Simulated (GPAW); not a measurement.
A run of GPAW 26.7.0 is set up as follows.

Contents of run.py:

```python
from ase.dft.bandgap import bandgap
from ase.io import read, write
from ase.units import GPa
from gpaw import GPAW, PW

atoms = read('HfTe2.xyz')

calc = GPAW(mode=PW(600),
            xc='PBE',
            kpts={'size': (8, 8, 4), 'gamma': True},
            occupations={'name': 'methfessel-paxton', 'order': 0, 'width': 0.013000000000000001},
            nbands=24,
            convergence={'density': 1e-05, 'energy': 1e-05},
            maxiter=150,
            txt='gpaw.txt')
atoms.calc = calc
energy = atoms.get_potential_energy()
forces = atoms.get_forces()
stress = atoms.get_stress()
calc.write('gs.gpw')
write('result.traj', atoms)
print(f'Energy: {energy:.6f} eV')
print('Forces (eV/A):')
print(forces.round(4))
print('Stress (GPa):', (stress / GPa).round(3))
print('Fermi level:', round(calc.get_fermi_level(), 4), 'eV')
print(f'Gap: {bandgap(calc)[0]:.4f} eV, direct: {bandgap(calc, direct=True)[0]:.4f} eV')
```

Contents of HfTe2.xyz:

```xyz
3
Lattice="3.9924001523 0.0000000000 0.0000000000 -1.9962000762 3.4575199540 0.0000000000 0.0000000000 0.0000000000 7.0323627100" Properties=species:S:1:pos:R:3 pbc="T T T"
Hf     0.0000000000      0.0000000000      0.0000000000
Te     1.9962000763      1.1525066512      5.2932548408
Te    -0.0000000002      2.3050133028      1.7391078692
```

Potentials or basis: GPAW PAW data sets (gpaw-data 1.2.1), pw.

Launch:

```bash
$ OMP_NUM_THREADS=1 python run.py
```

(1) What does it give for the pressure?

(2) Predict the band gap on the k mesh.

(3) Predict the largest force.

Results:

(1) 0.5 GPa.

(2) none (metal or under the smearing width).

(3) 0.204 eV/Å.

Caveat: this functional lacks dispersion, which binds the layers, so the pressure and a relaxed spacing across them are unreliable.

The PBE single point behind this (3 atoms in its input) took 43 s (wall time) on one thread of Arm Neoverse V2. The host was shared, so the time is rough.
